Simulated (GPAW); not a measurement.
Crystal: Ni.

```
CELL_PARAMETERS angstrom
-1.38372 1.38372 1.38372
1.38372 -1.38372 1.38372
1.38372 1.38372 -1.38372
ATOMIC_POSITIONS crystal
Ni 0.00000 0.00000 0.00000
```

This isn't the form of Ni at room conditions, which is fcc.

* Program: GPAW 26.7.0
* Task: relaxation of cell and atoms
* Functional: PBEsol
* Dispersion: D3(BJ)
* Potentials or basis: PAW data sets generated in the run's folder for this functional
* Cutoff: 600 eV
* Basis: pw
* k mesh: 13 × 13 × 13
* Occupations: fermi-dirac, width 0.05 eV
* Spin: collinear spin, ferromagnetic start
* Starting moments: [1.0] μB

At the start: pressure -5.8 GPa; volume 10.60 Å³/atom.

**Question.** Where does the relaxation end?

**Answer.** Over 3 steps the energy falls by 5.0 meV/atom and the volume is 10.32 Å³/atom (-2.6 %); space group Im-3m (No. 229, to 0.05 Å); moment 0.56 μB per cell.

The path:
```
step  energy change (eV)  largest force (eV/Å)  pressure (GPa)  volume (Å³)
   1              0.0000                0.0000           -5.84        10.60
   2             -0.0044                0.0000           -2.23        10.42
   3             -0.0050                0.0000            0.08        10.32
```

Final structure:
```cif
data_structure
_symmetry_space_group_name_H-M 'P 1'
_symmetry_Int_Tables_number 1
_cell_length_a 2.3756
_cell_length_b 2.3756
_cell_length_c 2.3756
_cell_angle_alpha 109.471
_cell_angle_beta 109.471
_cell_angle_gamma 109.471
_cell_volume 10.32
loop_
_atom_site_label
_atom_site_type_symbol
_atom_site_fract_x
_atom_site_fract_y
_atom_site_fract_z
_atom_site_occupancy
Ni1 Ni 0.00000 0.00000 0.00000 1
```

Caveat: each step starts from the last one's moments, so a moment once lost doesn't come back; the stock nickel data set gives pressures a few GPa off other programs; the real-space grid changes only in steps as the cell moves; pairwise dispersion overbinds metals, which lowers pressure and volume.

The PBEsol+D3(BJ) cell relaxation behind this needed 1.8 min on one thread of Intel Xeon Platinum 8175M (Skylake/Cascade Lake). The host was shared with other jobs, which can slow a run.
